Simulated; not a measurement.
## Computed properties of B$_{2}$Ru

```yaml
crystal:
  lattice:
    - [2.86500, 0.00000, 0.00000]
    - [0.00000, 4.64500, 0.00000]
    - [0.00000, 0.00000, 4.04500]
  atoms:
    - { symbol: B, position: [0.00000, 0.80900, 0.36100] }
    - { symbol: B, position: [0.00000, 0.19100, 0.36100] }
    - { symbol: B, position: [0.50000, 0.30900, 0.63900] }
    - { symbol: B, position: [0.50000, 0.69100, 0.63900] }
    - { symbol: Ru, position: [0.00000, 0.00000, 0.84920] }
    - { symbol: Ru, position: [0.50000, 0.50000, 0.15080] }
```

Atom numbers follow the list: B1, B2, B3, B4, Ru5, Ru6.

The cell is COD entry 1510818, as deposited and not checked against the literature; nothing was relaxed.

Methods: DFT, PBE, all-electron LAPW, scalar-relativistic; DFT, PBE, PAW with the program's default frozen-core files, scalar-relativistic.

For LAPW: a Γ-centred 10×6×7 k mesh, Fermi–Dirac smearing of 0.03 eV, basis error target 0.5 meV/atom, no spin polarisation. PAW takes a cutoff of 420 eV at this cell. The runs share mesh, smearing and spin set-up. Values come from LAPW unless marked.

```json
{
  "Largest force": "0.442 eV/Å on B1",
  "Löwdin charges (with 0.12 e of the cell spilling out of the atomic basis, so their sizes and signs hang on that basis)": "B1 -0.28, Ru5 0.62 e",
  "Bader charges (from the PAW run)": "B1 -0.09, Ru5 +0.17 e",
  "Stress xx, yy, zz (compression positive)": "0.23, 2.95, 2.24 GPa",
  "Density of states at the Fermi level (0.2 eV bin)": "1.19 states/eV per cell",
  "Volume per atom": "60.5 bohr³"
}
```

Question: Predict this quantity. Band gap.

Answer: none: bands cross the Fermi level, a metal.

Question: Predict this quantity. Pressure at this cell.

Answer: 1.80 GPa.

Time and hardware: of two timed runs behind this (inputs of 6 atoms), the shorter took 27 s of wall time and the longer 68 s, on 2 threads (processor not recorded). Launch command: `dft run input.yaml --threads 2 --pin off --max-ram 6144MiB --backend cpu --events-out ev --progress --plain --runs-dir out`. The program was a development build.
